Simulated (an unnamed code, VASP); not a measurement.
## K: VASP beside the unnamed code

```
CELL_PARAMETERS angstrom
0.03724 3.46883 3.28432
3.35587 0.01206 3.30951
3.40630 3.54444 -0.03837
ATOMIC_POSITIONS crystal
K 0.99625 0.00324 0.00264
```

Change from the starting cell: cell strained at random at fixed volume.

Alike in both runs: task single point; functional PBE; k mesh 7 × 7 × 7; occupations fermi-dirac, width 0.05 eV; no spin polarisation.

```csv
,VASP,unnamed code
version,VASP 6.6.1,unnamed code
potentials or method,"VASP PAW PBE potentials, release 64 (K_sv)",unnamed-code PAW
plane-wave cutoff (eV),520,420
valence electrons in the cell,9,9
```

```tsv
	VASP	unnamed code	unnamed code less VASP
gap on the k mesh at the Fermi level (eV)	none	none	-
pressure (GPa)	-0.2	-0.2	+0.01
largest component of the traceless stress (GPa)	0.09	0.09	0.000
```

A gap of «none» marks a metal or a gap that the smearing closes. With one functional, cell and mesh, what is left measures potentials, basis and numerics.

How long it took:

|  | VASP | unnamed code |
| --- | --- | --- |
| wall time | not given | 3.3 s |
| run on | 1 core | 2 threads |
| processor | Intel Xeon 6975P-C (Granite Rapids) | Arm Neoverse V1 |
| launch command | `mpirun -np 1 vasp_std > vasp.out` | `dft run input.yaml --threads 2 --pin off --max-ram 5120MiB --backend cpu --events-out ev --progress --plain --runs-dir out` |

Each time is that of a single run on a host shared with other jobs, which can slow it. A run may also have computed things that aren't shown. The unnamed code was a development build. These times show the scale of the cost.
